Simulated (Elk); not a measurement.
# BP under changes of volume

One of the cells (11.915 Å³/atom); the others are scaled copies at fixed shape and fractional positions:

```xyz
2
Lattice="0.0000 2.2840 2.2840 2.2840 0.0000 2.2840 2.2840 2.2840 0.0000" Properties=species:S:1:pos:R:3 pbc="T T T"
P     3.4260    3.4260    3.4260
B     0.0000    0.0000    0.0000
```

| Item | Value |
| --- | --- |
| Program | Elk 11.2.3 (patched build) |
| Functional | PBE |
| Potentials or basis | APW+lo converged |
| rgkmax | 10 |
| k mesh | 10 × 10 × 10 |
| Occupations | fermi-dirac, width 0.05 eV |
| Spin | no spin polarisation |

```tsv
volume (Å³/atom)	energy over the lowest point (meV/atom)	gap on the mesh (eV)
10.981	28.34	1.16
11.214	12.96	1.19
11.448	3.46	1.22
11.915	0.00	1.27
12.149	?	?
12.383	14.22	1.32
```

Q: What does the run at 12.149 Å³/atom give?

A: Energy over the lowest point 5.11 meV/atom; gap on the mesh 1.30 eV.

Worked out: A Birch-Murnaghan fit of order 3 (a polynomial in V^(-2/3)) to the other rows has its minimum at 11.76 Å³/atom with B0 = V·E''(V) = 162 GPa and B' = 3.9. It gives 5.11 meV/atom at 12.149 Å³/atom, against the run's 5.11. A straight line through the other rows of the gap, of slope 1.32 eV per unit of ln V, gives 1.30 eV, against the run's 1.30.

Energies are extrapolated to zero smearing.

Caveats: some core charge leaks from the spheres.

A mesh can miss the band edges.

Time and hardware: 6 timed runs behind this (PBE equation of state; inputs of 2 atoms) took 93 s to 1.9 min of wall time each (median 1.7 min), on 4 threads of Arm Neoverse V2. Launch command: `OMP_NUM_THREADS=4 elk`. The hosts were shared, so the times are rough.
